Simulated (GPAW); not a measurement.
Runs of GPAW 26.7.0 on SiC (Moissanite). It takes space group P6_3mc (No. 186, hexagonal). The conventional cell has a = 3.076 Å, b = 3.076 Å, c = 5.048 Å, α = 90.00°, β = 90.00°, γ = 120.00°. Si (site symmetry 3m) has 4 C at 1.87 to 1.94 Å as nearest neighbours. Around C (site symmetry 3m) lie 4 Si at 1.87 to 1.94 Å. 

```tsv
task	level	potentials or basis	cell	k mesh	cutoff (eV)	eigensolver	optimizer	fmax	max steps	band path	gap on the mesh (eV)	pressure (GPa)	relaxed volume (Å³/atom)	largest force (eV/Å)
relaxation of cell and atoms	TPSS+D3	GPAW PAW data sets (gpaw-data 1.2.1), pw	relaxed	7 × 7 × 4	800	davidson	FIRE	0.02 eV/Å	40	-	2.57	0.0	10.35	0.02
band structure	BLYP	PAW data sets generated in the run's folder for this functional, pw	as given	7 × 7 × 4	800	davidson	-	-	-	GMKGALHA,LM,KH	(b)	9.2	-	(c)
relaxation of cell and atoms	BLYP+D3	PAW data sets generated in the run's folder for this functional, pw	relaxed to 20 GPa	7 × 7 × 4	800	davidson	BFGS	0.01 eV/Å	40	-	2.86	20.0	-	-
relaxation of cell and atoms	revPBE	the program's PAW data sets (release 1.2.1) made for this functional, pw	relaxed	7 × 7 × 4	800	-	FIRE	0.01 eV/Å	60	-	(a)	-0.1	10.68	0.01
one-shot levels of the hybrid HSE06	LDA	the program's PAW data sets (release 1.2.1) made for this functional, pw	as given	6 × 6 × 3	600	-	-	-	-	-	2.20	-2.6	-	0.74
relaxation of cell and atoms	PBEsol	PAW data sets generated in the run's folder for this functional, pw	relaxed	7 × 7 × 4	800	-	LBFGS	0.01 eV/Å	60	-	2.44	-0.1	10.40	0.01
```

Alike in all rows: no spin polarisation; smearing fermi-dirac 0.05 eV.

Question: Estimate the missing entries.

Answer: (a) 2.65; (b) 2.96; (c) 0.77.

Caveats: an odd mesh through Γ misses points on the zone boundary, where band edges often lie (some runs); the real-space grid changes only in steps as the cell moves (some runs); the PAW data sets were made with another functional, which shifts forces and pressure a little (some runs); the mesh misses the band edges, which the band path finds closer together (some runs); the cutoff is short for stress and forces, so pressures can be off by a GPa or more (some runs); energy and the plain gap are those of the semilocal run (some runs); the hybrids' values are one shot on its orbitals and mesh (some runs).

Timing: 6 timed runs behind this (inputs of 4 atoms) took 45 s to 16 min of wall time each (median 4.6 min), on one thread of Intel Xeon 6975P-C (Granite Rapids) or Intel Xeon Platinum 8488C (Sapphire Rapids). For example: BLYP+D3 cell relaxation, 45 s; BLYP band structure, 61 s; PBEsol cell relaxation, 2.1 min; revPBE cell relaxation, 7.1 min; TPSS+D3 cell relaxation, 16 min. This isn't a like-for-like benchmark. The hosts were shared with other jobs.
